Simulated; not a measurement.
Take a crystal in which S has been replaced by Te on all its sites, with the cell rescaled by a rough guess (in some cases also distorted within its space group) and nothing relaxed:

```yaml
crystal:
  lattice:
    - [0.00000, 2.90988, 2.90988]
    - [2.90988, 0.00000, 2.90988]
    - [2.90988, 2.90988, 0.00000]
  atoms:
    - { symbol: Y, position: [0.50000, 0.50000, 0.50000] }
    - { symbol: Te, position: [0.00000, 0.00000, 0.00000] }
```

These are results of an electronic-structure code, DFT PBEsol, scalar-relativistic, plane waves, PAW, not measurements.

Settings: cutoff 420 eV, Γ-centred mesh 12×12×12 on the computed 2-atom cell, Gaussian smearing of 0.10 eV; no spin polarisation.

**Question.** Will this cell want to expand or contract, and how hard?

**Answer.** The pressure is 12.0 GPa (positive in compression), so the cell would expand.

**Question.** Is it a metal on this mesh?

**Answer.** Yes, a band crosses the Fermi level.

**Question.** What is its energy against the elements in their standard states?

**Answer.** -1.266 eV/atom at this unrelaxed geometry, with the elements in the same functional.

Spin-orbit coupling is left out, which matters for the bands of heavy elements.

Time and hardware: 3 timed runs behind this (inputs of 2 to 3 atoms) took 1.7 to 6.4 s of wall time each, on 1 to 4 threads (processor not recorded). Of these: PBEsol single point, 6.4 s on one thread. Launch command of the longest: `dft run input.yaml --threads 1 --pin off --max-ram 1331MiB --backend cpu --events-out ev --progress --plain --runs-dir out`. The program was a development build.
